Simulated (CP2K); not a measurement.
K2Te:

```
Te K
1.0
     5.76433    0.00000    0.00000
     2.88217    4.99206    0.00000
     2.88217    1.66402    4.70656
Te K
1 2
Direct
  0.00000 0.00000 0.00000
  0.75000 0.75000 0.75000
  0.25000 0.25000 0.25000
```

* Program: CP2K 2026.2
* Task: single point
* Functional: PBE
* Potentials or basis: POTENTIAL_UZH Te GTH-PBE-q6, K GTH-PBE-q9; TZVP-MOLOPT-PBE-GTH basis
* Density cutoff: 6123 eV
* k mesh: 6 × 6 × 6
* Occupations: fermi-dirac, width 0.05 eV
* Spin: no spin polarisation

On this cell: pressure 0.5 GPa; largest force zero by symmetry; band gap on the k mesh 2.20 eV, indirect (least direct gap 2.25 eV).

The same run follows on a disturbed copy (atoms moved at random, drawn with an rms of 0.05 Å):

```
Te K
1.0
     5.76433    0.00000    0.00000
     2.88217    4.99206    0.00000
     2.88217    1.66402    4.70656
Te K
1 2
Cartesian
  -0.0080 -0.0235 0.0227
  8.6004 5.0497 3.5176
  2.8795 1.6057 1.1957
```

What does the disturbed cell give?

The energy moves by +2.8 meV/atom; pressure 0.5 GPa; largest force 0.143 eV/Å; band gap on the k mesh 2.17 eV, indirect (least direct gap 2.22 eV).

Forces in eV/Å, atoms in the order of the input:
```
Te  -0.038  0.039 -0.036
K    0.062 -0.121  0.044
K   -0.024  0.082 -0.008
```

Stress tensor (GPa, compression positive):
```
 0.66 -0.07 -0.05
-0.07  0.32  0.12
-0.05  0.12  0.59
```

Caveats: spin-orbit coupling is left out, which moves the levels of the heavy elements; the basis of atomic orbitals isn't converged, which shifts pressures, moduli and gaps.

A k mesh can miss the band edges.

Run times: of two timed runs behind this (PBE single point; inputs of 3 atoms), the shorter needed 47 s of wall time and the longer 66 s, on one thread of Arm Neoverse V2 or Intel Xeon Platinum 8488C (Sapphire Rapids). Launch command: `OMP_NUM_THREADS=1 cp2k.psmp -i k2te_scf.inp -o k2te_scf.out`. The hosts were shared, so the times are rough.
